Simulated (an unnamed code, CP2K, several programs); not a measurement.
Energy against volume for SrAlSiH (P3m1) from a database of computed structures, at fixed shape and fractional coordinates, computed by several methods (PBE and r2SCAN, where shown, with plane waves in the unnamed code); the cell shown is that of r2SCAN. With free coordinates or axes held, a curve is too stiff, and on another method's shape its minimum isn't the method's own volume. It is trigonal, P3m1 (No. 156); conventional cell a = 4.219 Å, c = 4.967 Å, 19.14 Å³ an atom. Around Sr lie 3 H at 2.50 Å and 6 Si at 3.30–3.67 Å; around Al lie 1 H at 1.74 Å and 3 Si at 2.48 Å; around Si lie 3 Al at 2.48 Å and 6 Sr at 3.30–3.67 Å; around H lie 1 Al at 1.74 Å and 3 Sr at 2.50 Å. Calculated for a static, non-magnetic cell. Energies count from each curve's lowest point; fits are third-order Birch-Murnaghan.

```
CELL_PARAMETERS angstrom
4.21869 0.00000 0.00000
-2.10934 3.65349 0.00000
0.00000 0.00000 4.96683
ATOMIC_POSITIONS crystal
Sr 0.00000 0.00000 0.00041
Al 0.66667 0.33333 0.45946
Si 0.33333 0.66667 0.55311
H 0.66667 0.33333 0.11002
```

PBE/DZVP (CP2K), on the shape of the cell shown:
```csv
V (Å³/atom),E (meV/atom)
16.842,66.98
17.990,15.65
19.138,0.00
20.287,10.89
21.435,41.46
```
V₀ = 19.19 Å³ an atom and B₀ = 61 GPa.

**Question.** PBE, on the shape of its own relaxed cell, gives
```csv
V (Å³/atom),E (meV/atom)
18.006,14.14
18.581,3.37
19.156,0.00
19.730,3.02
20.305,11.52
```
What equilibrium volume and bulk modulus follow?

**Answer.** V₀ = 19.16 Å³ an atom and B₀ = 59 GPa.

**Question.** light PBE (260 eV and a coarse mesh), on the shape of the cell shown, gives
```csv
V (Å³/atom),E (meV/atom)
17.607,31.95
18.373,9.07
19.138,0.00
19.904,3.22
20.669,15.42
21.435,36.30
```
What equilibrium volume and bulk modulus follow?

**Answer.** V₀ = 19.32 Å³ an atom and B₀ = 59 GPa.

r2SCAN, on the shape of its own relaxed cell:
```tsv
V (Å³/atom)	E (meV/atom)
17.990	14.88
18.564	3.50
19.138	0.00
19.712	3.27
20.287	12.37
```
V₀ = 19.13 Å³ an atom and B₀ = 63 GPa.

PBE/SZV (CP2K), on the shape of the cell shown:

| V (Å³/atom) | E (meV/atom) |
| --- | --- |
| 16.842 | 189.47 |
| 17.990 | 83.60 |
| 19.138 | 24.37 |
| 20.287 | 0.00 |
| 21.435 | 1.66 |

V₀ = 20.76 Å³ an atom and B₀ = 58 GPa.

Wall-clock times with 4 atoms in the input, where recorded: PBE single point in the unnamed code (11 runs), 0.5 to 1.2 s each; r2SCAN single point in the unnamed code (5 runs), 2.9 to 3.1 s each. They ran on 2 threads of AMD EPYC 7B13 (Zen 3). The times give a sense of scale. The hosts were shared, so the times are rough. The unnamed code was a development build.
